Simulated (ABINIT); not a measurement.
A run of ABINIT 10.8.3 (patched build) is set up as follows.

run.abi

```
# Pseudopotentials
pp_dirpath "./"
pseudos "As.upf, Ga.upf"

# Structure
acell 7.5467921916 7.5467921915 12.445942596
rprim
     1.0000000000     0.0000000000     0.0000000000
    -0.5000000000     0.8660254038     0.0000000000
     0.0000000000     0.0000000000     1.0000000000
ntypat 2
znucl 33 31
natom 4
typat 1 1 2 2
xred
     0.6666666667     0.3333333333     0.8740159000
     0.3333333333     0.6666666667     0.3740159000
     0.6666666667     0.3333333333     0.4999841000
     0.3333333333     0.6666666667     0.9999841000

# Plane-wave basis
ecut 38.0

# k points
kptopt 1
ngkpt 6 6 3
nshiftk 1
shiftk 0.0 0.0 0.0

# Exchange and correlation
ixc 11

# Bands and occupations
nband 34
occopt 3
tsmear 0.00183747

# SCF cycle
nstep 100
tolvrs 1.0e-10

# Output
iomode 3
prtwf 0
prteig 0
prtebands 0
prtden 1
prtvha 1
prtvclmb 1
prtpot 1
prtelf 1
```

Potentials or basis: PseudoDojo NC SR PBE v0.4.1 standard.

Run with:

```bash
$ abinit run.abi > log 2>&1
```

Estimate the largest force.

0.018 eV/Å.

Estimate the band gap on the k mesh.

0.47 eV, direct.

Forces on the atoms (eV/Å):
```
As   0.000  0.000 -0.018
As   0.000  0.000 -0.018
Ga   0.000  0.000  0.018
Ga   0.000  0.000  0.018
```

 Expect the measured gap to be larger: semilocal functionals such as PBE lack the derivative discontinuity.

Run time: the PBE single point behind this (4 atoms in its input) took 2.8 min of wall time on one thread of Arm Neoverse V1. The host was shared, so the time is rough.
